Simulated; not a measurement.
# CaIn2P2: reading a single point

```yaml
crystal:
  lattice:
    - [2.03124, 3.51821, 0.00000]
    - [-2.03124, 3.51821, 0.00000]
    - [0.00000, 0.00000, 17.58320]
  atoms:
    - { symbol: Ca, position: [0.00000, 0.00000, 0.50000] }
    - { symbol: Ca, position: [0.00000, 0.00000, 0.00000] }
    - { symbol: In, position: [0.66670, 0.66660, 0.32934] }
    - { symbol: In, position: [0.33340, 0.33330, 0.82934] }
    - { symbol: In, position: [0.66670, 0.66660, 0.17066] }
    - { symbol: In, position: [0.33330, 0.33330, 0.67066] }
    - { symbol: P, position: [0.33330, 0.33340, 0.39679] }
    - { symbol: P, position: [0.66660, 0.66670, 0.89679] }
    - { symbol: P, position: [0.33330, 0.33340, 0.10321] }
    - { symbol: P, position: [0.66670, 0.66670, 0.60321] }
```

Method: PBE, no spin polarisation; PAW, plane waves to 420 eV, 7×7×2 Γ-centred mesh, fermi-dirac occupations (width 0.1 eV), atoms fixed.

(1) Where is the largest force?

(2) Is the cell too large or too small?

(3) What is the formation energy?

(4) Describe some of the short contacts.

(5) Metal or insulator? Give the gap.

Origin: a database entry at a rescaled volume.

Answers

(1) The largest is on P8 (and as large on other atoms): 0.12 eV/Å, components (0.00, 0.00, 0.12). It makes 117° with the line to a nearest neighbour, In4 at 2.63 Å.

(2) The pressure is 0.4 GPa (compression positive), so with the atoms held at these fractions the cell is close to zero pressure.

(3) -0.62 eV an atom against the elements' usual phases (free molecules for gases, crystals otherwise, with no correction for O₂ or N₂), so it is bound against them; other compounds may still compete. Relaxing would lower it.

(4) In–P at 2.63 Å: least valence density 0.38 e/Å³ and ELF 0.38 there. In–In at 2.79 Å: least valence density 0.34 e/Å³ and ELF 0.55 there. Ca–P at 2.97 Å: least valence density 0.15 e/Å³ and ELF 0.11 there, a closed-shell (ionic or weak) contact. Both are smooth PAW fields, read partly inside the augmentation spheres.

(5) The gap is 0.48 eV, indirect (the least direct gap found is 0.53 eV).

Time and hardware: the run behind this (10 atoms in its input) took 2.3 min on one thread (processor not recorded). The program was a development build.
